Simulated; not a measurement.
Ti2O:

```xyz
3
Lattice="2.9194 0.0000 0.0000 -1.4597 2.5283 0.0000 0.0000 0.0000 4.7130" Properties=species:S:1:pos:R:3 pbc="T T T"
Ti    0.0000    1.6855    3.3993
Ti    1.4597    0.8428    1.3137
O     0.0000    0.0000    0.0000
```

```yaml
Program: an electronic-structure code
Task: relaxation of cell and atoms
Functional: PBE
Dispersion: D4
Potentials_or_basis: built-in PAW
Cutoff: "420 eV (not typed: the program's choice for these potentials)"
k_mesh: 10 × 10 × 6
Occupations: fermi-dirac, width 0.05 eV
Spin: no spin polarisation
```

At the start: volume 11.60 Å³/atom.

**Question.** How do energy, volume and symmetry change on relaxing?

**Answer.** It ends after 8 steps and the volume is 12.12 Å³/atom (+4.5 %); space group P-3m1 (No. 164, to 0.05 Å).

Step by step:
```
step  energy change (eV)  largest force (eV/Å)  volume (Å³)
   1              0.0000                1.1260        34.79
   2             -0.0682                0.2941        37.18
   3             -0.0947                0.0046        36.56
   4             -0.0963                0.0170        36.32
   5             -0.0963                0.0013        36.32
   6             -0.1004                0.0009        36.32
   7             -0.1004                0.0006        36.35
   8             -0.1004                0.0006        36.35
```

Final structure:
```xyz
3
Lattice="2.9631 0.0000 0.0000 -1.4816 2.5661 0.0000 0.0000 0.0000 4.7810" Properties=species:S:1:pos:R:3 pbc="T T T"
Ti    0.0000    1.7108    3.5071
Ti    1.4816    0.8554    1.2739
O     0.0000    0.0000    0.0000
```

Caveat: the plane-wave basis is chosen anew once the cell has moved, so the energies of steps on either side of that aren't comparable; the pressure holds a Pulay correction of +0.3 GPa for the finite cutoff; pairwise dispersion overbinds metals, which lowers pressure and volume.

The PBE+D4 cell relaxation behind this (3 atoms in its input) took 29 s of wall time on 2 threads of Intel Xeon at 2.5 GHz (Skylake/Cascade Lake), with a peak memory of 0.38 GiB. The command was `dft run input.yaml --threads 2 --pin off --max-ram 5632MiB --backend cpu --events-out ev --progress --plain --runs-dir out`. The host was shared, and the program was a development build.
